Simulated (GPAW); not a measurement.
# AlPt3 (Pm-3m) in GPAW: notebook

Aim: see how the results for AlPt3 move with the level of theory and the settings. Levels: PBE, PBE+U. Tasks: single point.

Everything below comes from runs of GPAW 26.7.0. Logs are shortened: lines on timing, memory, paths and dates and some standing lists are left out, and cuts for length are marked. The log counts tension as positive stress, the text compression.

## Step 1: Starting point

Symmetry: Pm-3m, No. 221, cubic system. Conventional cell: a = 3.890 Å, b = 3.890 Å, c = 3.890 Å, α = 90.00°, β = 90.00°, γ = 90.00°. Pt (site symmetry 4/mmm) has 8 Pt at 2.75 Å and 4 Al at 2.75 Å as nearest neighbours. Around Al (site symmetry m-3m) lie 12 Pt at 2.75 Å.

The cell comes from a database or a generator and needn't be the stable form of this composition.

## Step 2: Single point, PBE

File run.py:

```python
from ase import Atoms
from ase.dft.bandgap import bandgap
from ase.io import write
from ase.units import GPa
from gpaw import GPAW, PW

atoms = Atoms(['Pt', 'Pt', 'Pt', 'Al'],
              cell=[[3.88993174, 0.0, 0.0],
                    [0.0, 3.88993174, 0.0],
                    [0.0, 0.0, 3.88993174]],
              scaled_positions=[[0.5, 0.0, 0.5],
                                [0.5, 0.5, 0.0],
                                [0.0, 0.5, 0.5],
                                [0.0, 0.0, 0.0]],
              pbc=True)

calc = GPAW(mode=PW(600),
            xc='PBE',
            kpts={'size': (7, 7, 7), 'gamma': True},
            occupations={'name': 'fermi-dirac', 'width': 0.05},
            nbands=45,
            convergence={'density': 1e-05, 'energy': 1e-05},
            maxiter=150,
            txt='gpaw.txt')
atoms.calc = calc
energy = atoms.get_potential_energy()
forces = atoms.get_forces()
stress = atoms.get_stress()
calc.write('gs.gpw')
write('result.traj', atoms)
print(f'Energy: {energy:.6f} eV')
print('Forces (eV/A):')
print(forces.round(4))
print('Stress (GPa):', (stress / GPa).round(3))
print('Fermi level:', round(calc.get_fermi_level(), 4), 'eV')
print(f'Gap: {bandgap(calc)[0]:.4f} eV, direct: {bandgap(calc, direct=True)[0]:.4f} eV')
```

Potentials or basis: GPAW PAW data sets (gpaw-data 1.2.1), pw.

Launch:

```sh
$ OMP_NUM_THREADS=1 python run.py
```

gpaw.txt:

```text
__  _  _
 | _ |_)|_||  |
 |__||  | ||/\| - 26.7.0

Input parameters:
  mode=PW(ecut=600.0),
  convergence={'density': 1e-05, 'energy': 1e-05},
  kpts=MonkhorstPack(size=(7, 7, 7), gamma=True),
  maxiter=150,
  nbands=45,
  occupations=Occupations(name='fermi-dirac', width=0.05),
  xc=XC(name='PBE')

Diagonalizing LCAO Hamiltonian
Converting LCAO to pw mode
   .---------.
  /|         |
 * |         |
 |Pt         |
 | |         |
 | .--Pt-----.
 |/    Pt   /
 Al--------*

Atoms  # Å, Bohr magnetons
|   | symbol |        x |        y |        z |    initial magnetic moments |
|---|--------|----------|----------|----------|-----------------------------|
| 0 |     Pt | 1.944966 | 0.000000 | 1.944966 | ( 0.0000,  0.0000,  0.0000) |
| 1 |     Pt | 1.944966 | 1.944966 | 0.000000 | ( 0.0000,  0.0000,  0.0000) |
| 2 |     Pt | 0.000000 | 1.944966 | 1.944966 | ( 0.0000,  0.0000,  0.0000) |
| 3 |     Al | 0.000000 | 0.000000 | 0.000000 | ( 0.0000,  0.0000,  0.0000) |

Unit cell  # Å
| periodic |        x |        y |        z |  lengths |    angles |
|----------|----------|----------|----------|----------|-----------|
|      yes | 3.889932 | 0.000000 | 0.000000 | 3.889932 | 90.000000 |
|      yes | 0.000000 | 3.889932 | 0.000000 | 3.889932 | 90.000000 |
|      yes | 0.000000 | 0.000000 | 3.889932 | 3.889932 | 90.000000 |

Number of symmetries: 48
Symmetry operations  # r_c * U_cc + t_c -> r_c
|    | kind |            matrix            |
|----|------|------------------------------|
|  0 |  E   |  1, 0, 0,  0, 1, 0,  0, 0, 1 |
|  1 |  σ   |  1, 0, 0,  0, 1, 0,  0, 0,-1 |
|  2 |  σ   |  1, 0, 0,  0, 0, 1,  0, 1, 0 |
|  3 |  C4  |  1, 0, 0,  0, 0, 1,  0,-1, 0 |
|  4 |  C4  |  1, 0, 0,  0, 0,-1,  0, 1, 0 |
|  5 |  σ   |  1, 0, 0,  0, 0,-1,  0,-1, 0 |
|  6 |  σ   |  1, 0, 0,  0,-1, 0,  0, 0, 1 |
|  7 |  C2  |  1, 0, 0,  0,-1, 0,  0, 0,-1 |
|  8 |  σ   |  0, 1, 0,  1, 0, 0,  0, 0, 1 |
|  9 |  C2  |  0, 1, 0,  1, 0, 0,  0, 0,-1 |
| 10 |  C3  |  0, 1, 0,  0, 0, 1,  1, 0, 0 |
| 11 |  S6  |  0, 1, 0,  0, 0, 1, -1, 0, 0 |
| 12 |  S6  |  0, 1, 0,  0, 0,-1,  1, 0, 0 |
| 13 |  C3  |  0, 1, 0,  0, 0,-1, -1, 0, 0 |
| 14 |  C4  |  0, 1, 0, -1, 0, 0,  0, 0, 1 |
| 15 |  S4  |  0, 1, 0, -1, 0, 0,  0, 0,-1 |
| 16 |  C3  |  0, 0, 1,  1, 0, 0,  0, 1, 0 |
| 17 |  S6  |  0, 0, 1,  1, 0, 0,  0,-1, 0 |
| 18 |  σ   |  0, 0, 1,  0, 1, 0,  1, 0, 0 |
| 19 |  C4  |  0, 0, 1,  0, 1, 0, -1, 0, 0 |
| 20 |  C2  |  0, 0, 1,  0,-1, 0,  1, 0, 0 |
| 21 |  S4  |  0, 0, 1,  0,-1, 0, -1, 0, 0 |
| 22 |  S6  |  0, 0, 1, -1, 0, 0,  0, 1, 0 |
| 23 |  C3  |  0, 0, 1, -1, 0, 0,  0,-1, 0 |
| 24 |  S6  |  0, 0,-1,  1, 0, 0,  0, 1, 0 |
| 25 |  C3  |  0, 0,-1,  1, 0, 0,  0,-1, 0 |
| 26 |  C4  |  0, 0,-1,  0, 1, 0,  1, 0, 0 |
| 27 |  σ   |  0, 0,-1,  0, 1, 0, -1, 0, 0 |
| 28 |  S4  |  0, 0,-1,  0,-1, 0,  1, 0, 0 |
| 29 |  C2  |  0, 0,-1,  0,-1, 0, -1, 0, 0 |
| 30 |  C3  |  0, 0,-1, -1, 0, 0,  0, 1, 0 |
| 31 |  S6  |  0, 0,-1, -1, 0, 0,  0,-1, 0 |
| 32 |  C4  |  0,-1, 0,  1, 0, 0,  0, 0, 1 |
| 33 |  S4  |  0,-1, 0,  1, 0, 0,  0, 0,-1 |
| 34 |  S6  |  0,-1, 0,  0, 0, 1,  1, 0, 0 |
| 35 |  C3  |  0,-1, 0,  0, 0, 1, -1, 0, 0 |
| 36 |  C3  |  0,-1, 0,  0, 0,-1,  1, 0, 0 |
| 37 |  S6  |  0,-1, 0,  0, 0,-1, -1, 0, 0 |
| 38 |  σ   |  0,-1, 0, -1, 0, 0,  0, 0, 1 |
| 39 |  C2  |  0,-1, 0, -1, 0, 0,  0, 0,-1 |
| 40 |  σ   | -1, 0, 0,  0, 1, 0,  0, 0, 1 |
| 41 |  C2  | -1, 0, 0,  0, 1, 0,  0, 0,-1 |
[... 75 lines left out ...]
    |    d |        |      21.058 |    1.307 |

    Using partial waves for Pt as LCAO basis

  Al:
    name:    Aluminium
    Z:       13.0
    valence: 3
    core:    10
    charge:  0.0  # [|e|]
    compensation charges:
      type: gauss
      rc: 0.34  # [Å]
      lmax: 2
    cutoffs:
      filter: 1.91  # [Å]
      core: 2.36  # [Å]
    projectors
    | kind |    occ | energy [eV] | rcut [Å] |
    |------|--------|-------------|----------|
    |   3s |  2.000 |      -7.753 |    1.085 |
    |   3p |  1.000 |      -2.712 |    1.085 |
    |    s |        |      19.459 |    1.085 |
    |    p |        |      24.499 |    1.085 |
    |    d |        |       0.000 |    1.085 |

    Using partial waves for Al as LCAO basis

Reference energy: -1507729.511567  # eV

eigensolver:
  PPCG
  Converge bands: occupied
  niter=2

density mixing:
  MSR1-Mixer
  Pratt-step length: 0.05
  Maximum mixing coefficient: 0.75
  Old densities: 10
  SVD Regularization: 0.005
  Good broyden scale: 1.0
  Trust region scale: 1.0
  Backstep threshold: 4.0
  History deletion threshold: 6.0
  Fourier metric: weight=20.0, sigma=0.015

occupation numbers:
  Fermi-Dirac:
    width: 0.0500  # eV

poisson solver:
  ecut: 4800.0  # eV

xc functional:
  name: PBE with 2 nearest neighbor stencil

convergence criteria:
- Maximum integral of absolute [dens]ity change: 1e-05 electrons / valence electron
- Maximum [total energy] change in last 3 cyles: 1e-05 eV / valence electron
- Maximum integral of absolute [eigenst]ate change: 4e-08 eV^2 / valence electron
maximum number of iterations: 150

SCF iterations
|iter     | |      energy | eigst |  dens |
|---------|-|-------------|-------|-------|
|iter:   1| |  -27.258545 | +0.58 |       |
|iter:   2| |  -27.218051 | -1.61 | -1.14 |
|iter:   3| |-130198538685.293854 |+10.83 | -1.14 |
|iter:   4| |  -24.926888 | +2.24 | +4.06 |
|iter:   5| |  -25.841058 | +0.24 | -0.68 |
|iter:   6| |  -25.788833 | -1.50 | -1.39 |
|iter:   7| |  -25.712115 | -2.81 | -1.94 |
|iter:   8| |  -25.707220 | -3.71 | -2.38 |
|iter:   9| |  -25.707028 | -4.71 | -2.88 |
|iter:  10| |  -25.707042c| -5.58 | -3.47 |
|iter:  11| |  -25.707044c| -7.05 | -4.26 |
|iter:  12| |  -25.707044c| -7.92c| -4.74 |
|iter:  13| |  -25.707044c| -9.62c| -5.65c|

Converged in 13 steps
Energy contributions relative to reference atoms: (reference = -1507729.511567)

Energy contributions:
  Kinetic:         -12.166579
  Coulomb:           8.039508
  Zero:             -1.540875
  External:          0.000000
  Xc:              -20.027403
  Entropy:          -0.023390
  Spinorbit:         0.000000
  ----------------------------
  Free energy:     -25.718739
  Extrapolated:    -25.707044

dipole moment: (-19.974675, -19.974675, -19.974675)  # |e|*Ang

Fermi level: 11.350
Eigenvalues  # (at kpt = [0.000, 0.000, 0.000])
| band index |      eig [eV] | occ [0-2] |
|------------|---------------|-----------|
|          0 |       -41.605 |     2.000 |
|        ... |               |           |
|         13 |         5.444 |     2.000 |
|         14 |         5.444 |     2.000 |
|         15 |         5.444 |     2.000 |
|         16 |         8.873 |     2.000 |
|         17 |         8.873 |     2.000 |
|         18 |         8.873 |     2.000 |
[... 8 lines left out ...]
|         27 |        11.950 |     0.000 |
|         28 |        17.485 |     0.000 |
|        ... |               |           |
|         44 |        31.699 |     0.000 |

No gap
No difference between direct/indirect transitions

Forces  # eV/Ang
|        x |        y |        z |
|----------|----------|----------|
|  0.00000 | -0.00000 |  0.00000 |  # Pt   0
|  0.00000 |  0.00000 |  0.00000 |  # Pt   1
| -0.00000 |  0.00000 |  0.00000 |  # Pt   2
| -0.00000 |  0.00000 | -0.00000 |  # Al   3

Stress tensor  # eV/Ang^3
|         x |         y |         z |
|-----------|-----------|-----------|
| -0.034500 | -0.000000 |  0.000000 |
| -0.000000 | -0.034500 |  0.000000 |
|  0.000000 |  0.000000 | -0.034500 |

# Writing to gs.gpw (mode='')
```

Run time: 41 s. Hardware: 1 thread of Arm Neoverse V2, shared host; peak memory 0.19 GiB.

Results:

```yaml
Free_energy: -25.7187 eV
Pressure: 5.5 GPa
Band_gap_on_the_k_mesh: none (metal or under the smearing width)
```

## Step 3: Single point, PBE+U

Changes to run.py since step 2:

```diff
@@ -20,2 +20,3 @@
             occupations={'name': 'fermi-dirac', 'width': 0.05},
+            setups={'Pt': ':d,1.0'},
             nbands=45,
```

Potentials or basis: GPAW PAW data sets (gpaw-data 1.2.1), pw.

Launch:

```sh
$ OMP_NUM_THREADS=1 python run.py
```

Wall time 41 s (1 thread of Arm Neoverse V2, shared host); peak memory 0.19 GiB.

Results (log left out):

| Property | Result |
| --- | --- |
| Free energy | -24.3120 eV |
| Pressure | 4.3 GPa |
| Band gap on the k mesh | none (metal or under the smearing width) |

Levels at points of the mesh, in eV from the Fermi level:
| k point | band 22 | band 23 | band 24 | band 25 | band 26 | band 27 | band 28 | band 29 |
| --- | --- | --- | --- | --- | --- | --- | --- | --- |
| (0.00, 0.00, 0.00) | -0.01 | 0.38 | 0.38 | 0.38 | 0.60 | 0.60 | 0.60 | 6.19 |

Caveat: U without spin polarisation on a metal has little footing; the U is typed as a test and isn't derived for this compound.

## Step 4: Single point, PBE+U

Changes to run.py since step 3:

```diff
@@ -20,3 +20,3 @@
             occupations={'name': 'fermi-dirac', 'width': 0.05},
-            setups={'Pt': ':d,1.0'},
+            setups={'Pt': ':d,2.0'},
             nbands=45,
```

Potentials or basis: GPAW PAW data sets (gpaw-data 1.2.1), pw.

Launch:

```sh
$ OMP_NUM_THREADS=1 python run.py
```

gpaw.txt:

```text
__  _  _
 | _ |_)|_||  |
 |__||  | ||/\| - 26.7.0

Input parameters:
  mode=PW(ecut=600.0),
  convergence={'density': 1e-05, 'energy': 1e-05},
  kpts=MonkhorstPack(size=(7, 7, 7), gamma=True),
  maxiter=150,
  nbands=45,
  occupations=Occupations(name='fermi-dirac', width=0.05),
  setups={'Pt': ':d,2.0'},
  xc=XC(name='PBE')

Diagonalizing LCAO Hamiltonian
Converting LCAO to pw mode
   .---------.
  /|         |
 * |         |
 |Pt         |
 | |         |
 | .--Pt-----.
 |/    Pt   /
 Al--------*

Atoms  # Å, Bohr magnetons
|   | symbol |        x |        y |        z |    initial magnetic moments |
|---|--------|----------|----------|----------|-----------------------------|
| 0 |     Pt | 1.944966 | 0.000000 | 1.944966 | ( 0.0000,  0.0000,  0.0000) |
| 1 |     Pt | 1.944966 | 1.944966 | 0.000000 | ( 0.0000,  0.0000,  0.0000) |
| 2 |     Pt | 0.000000 | 1.944966 | 1.944966 | ( 0.0000,  0.0000,  0.0000) |
| 3 |     Al | 0.000000 | 0.000000 | 0.000000 | ( 0.0000,  0.0000,  0.0000) |

Unit cell  # Å
| periodic |        x |        y |        z |  lengths |    angles |
[... 214 lines left out ...]
  Coulomb:         -14.678559
  Zero:             -2.029119
  External:          0.000000
  Xc:              -20.803243
  Entropy:          -0.021537
  Spinorbit:         0.000000
  ----------------------------
  Free energy:     -22.994283
  Extrapolated:    -22.983514

dipole moment: (-19.868307, -19.868307, -19.868307)  # |e|*Ang

Fermi level: 10.938
Eigenvalues  # (at kpt = [0.000, 0.000, 0.000])
| band index |      eig [eV] | occ [0-2] |
|------------|---------------|-----------|
|          0 |       -41.135 |     2.000 |
|        ... |               |           |
|         14 |         5.009 |     2.000 |
|         15 |         5.009 |     2.000 |
|         16 |         8.268 |     2.000 |
|         17 |         8.268 |     2.000 |
|         18 |         8.268 |     2.000 |
|         19 |         9.668 |     2.000 |
[... 8 lines left out ...]
|         28 |        17.189 |     0.000 |
|         29 |        18.458 |     0.000 |
|        ... |               |           |
|         44 |        31.705 |     0.000 |

No gap
No difference between direct/indirect transitions

Forces  # eV/Ang
|        x |        y |        z |
|----------|----------|----------|
| -0.00000 | -0.00000 |  0.00000 |  # Pt   0
|  0.00000 |  0.00000 |  0.00000 |  # Pt   1
| -0.00000 | -0.00000 | -0.00000 |  # Pt   2
| -0.00000 | -0.00000 |  0.00000 |  # Al   3

Stress tensor  # eV/Ang^3
|         x |         y |         z |
|-----------|-----------|-----------|
| -0.020001 |  0.000000 |  0.000000 |
|  0.000000 | -0.020001 |  0.000000 |
|  0.000000 |  0.000000 | -0.020001 |

# Writing to gs.gpw (mode='')
```

Wall time 40 s (1 thread of Arm Neoverse V2, shared host); peak memory 0.19 GiB.

Results:

| Quantity | Value |
| --- | --- |
| Free energy | -22.9943 eV |
| Pressure | 3.2 GPa |
| Band gap on the k mesh | none (metal or under the smearing width) |

Caveat: U without spin polarisation on a metal has little footing; the U is typed as a test and isn't derived for this compound. Spin-orbit coupling is left out, which matters for the levels of Pt.

## Step 5: Single point, PBE+U

Changes to run.py since step 4:

```diff
@@ -20,3 +20,3 @@
             occupations={'name': 'fermi-dirac', 'width': 0.05},
-            setups={'Pt': ':d,2.0'},
+            setups={'Pt': ':d,3.0'},
             nbands=45,
```

Potentials or basis: GPAW PAW data sets (gpaw-data 1.2.1), pw.

Launch:

```sh
$ OMP_NUM_THREADS=1 python run.py
```

gpaw.txt:

```text
__  _  _
 | _ |_)|_||  |
 |__||  | ||/\| - 26.7.0

Input parameters:
  mode=PW(ecut=600.0),
  convergence={'density': 1e-05, 'energy': 1e-05},
  kpts=MonkhorstPack(size=(7, 7, 7), gamma=True),
  maxiter=150,
  nbands=45,
  occupations=Occupations(name='fermi-dirac', width=0.05),
  setups={'Pt': ':d,3.0'},
  xc=XC(name='PBE')

Diagonalizing LCAO Hamiltonian
Converting LCAO to pw mode
   .---------.
  /|         |
 * |         |
 |Pt         |
 | |         |
 | .--Pt-----.
 |/    Pt   /
 Al--------*

Atoms  # Å, Bohr magnetons
|   | symbol |        x |        y |        z |    initial magnetic moments |
|---|--------|----------|----------|----------|-----------------------------|
| 0 |     Pt | 1.944966 | 0.000000 | 1.944966 | ( 0.0000,  0.0000,  0.0000) |
| 1 |     Pt | 1.944966 | 1.944966 | 0.000000 | ( 0.0000,  0.0000,  0.0000) |
| 2 |     Pt | 0.000000 | 1.944966 | 1.944966 | ( 0.0000,  0.0000,  0.0000) |
| 3 |     Al | 0.000000 | 0.000000 | 0.000000 | ( 0.0000,  0.0000,  0.0000) |

Unit cell  # Å
| periodic |        x |        y |        z |  lengths |    angles |
[... 214 lines left out ...]
  Coulomb:         -27.000899
  Zero:             -2.297013
  External:          0.000000
  Xc:              -21.734486
  Entropy:          -0.021250
  Spinorbit:         0.000000
  ----------------------------
  Free energy:     -21.775129
  Extrapolated:    -21.764504

dipole moment: (-19.807561, -19.807561, -19.807561)  # |e|*Ang

Fermi level: 10.738
Eigenvalues  # (at kpt = [0.000, 0.000, 0.000])
| band index |      eig [eV] | occ [0-2] |
|------------|---------------|-----------|
|          0 |       -40.874 |     2.000 |
|        ... |               |           |
|         14 |         4.773 |     2.000 |
|         15 |         4.773 |     2.000 |
|         16 |         7.962 |     2.000 |
|         17 |         7.962 |     2.000 |
|         18 |         7.962 |     2.000 |
|         19 |         9.293 |     2.000 |
[... 8 lines left out ...]
|         28 |        17.043 |     0.000 |
|         29 |        18.372 |     0.000 |
|        ... |               |           |
|         44 |        31.706 |     0.000 |

No gap
No difference between direct/indirect transitions

Forces  # eV/Ang
|        x |        y |        z |
|----------|----------|----------|
|  0.00000 |  0.00000 |  0.00000 |  # Pt   0
|  0.00000 |  0.00000 |  0.00000 |  # Pt   1
|  0.00000 |  0.00000 |  0.00000 |  # Pt   2
| -0.00000 | -0.00000 | -0.00000 |  # Al   3

Stress tensor  # eV/Ang^3
|         x |         y |         z |
|-----------|-----------|-----------|
| -0.014400 |  0.000000 |  0.000000 |
|  0.000000 | -0.014400 |  0.000000 |
|  0.000000 |  0.000000 | -0.014400 |

# Writing to gs.gpw (mode='')
```

Run time: 41 s. Hardware: 1 thread of Arm Neoverse V2, shared host; peak memory 0.19 GiB.

Results:

```
Free energy            : -21.7751 eV
Pressure               : 2.3 GPa
Band gap on the k mesh : none (metal or under the smearing width)
```

Levels at points of the mesh, in eV from the Fermi level:
```csv
k point,band 21,band 22,band 23,band 24,band 25,band 26,band 27,band 28,band 29,band 30
"(0.00, 0.00, 0.00)",-1.45,-0.24,0.58,0.58,0.58,0.71,0.71,0.71,6.31,7.63
```

Caveat: U without spin polarisation on a metal has little footing; the U is typed as a test and isn't derived for this compound.

## Step 6: Overview

```csv
level,U,gap on the mesh (eV),pressure (GPa)
PBE,-,none,5.5
PBE+U,Pt d U = 1 eV,none,4.3
PBE+U,Pt d U = 2 eV,none,3.2
PBE+U,Pt d U = 3 eV,none,2.3
```

Alike in all rows: task single point; potentials or basis GPAW PAW data sets (gpaw-data 1.2.1), pw; no spin polarisation; cell as given; k mesh 7 × 7 × 7; cutoff (eV) 600; smearing fermi-dirac 0.05 eV.

Every run on the cell as given and a fine mesh finds a metal. The pressure there spans 2.3 GPa (PBE+U) to 5.5 GPa (PBE); a positive pressure means that this level wants a larger cell, a negative one a smaller.

Caveats: U without spin polarisation on a metal has little footing (some runs); the U is typed as a test and isn't derived for this compound (some runs).

Absolute energies hang on the potentials; compare differences alone.
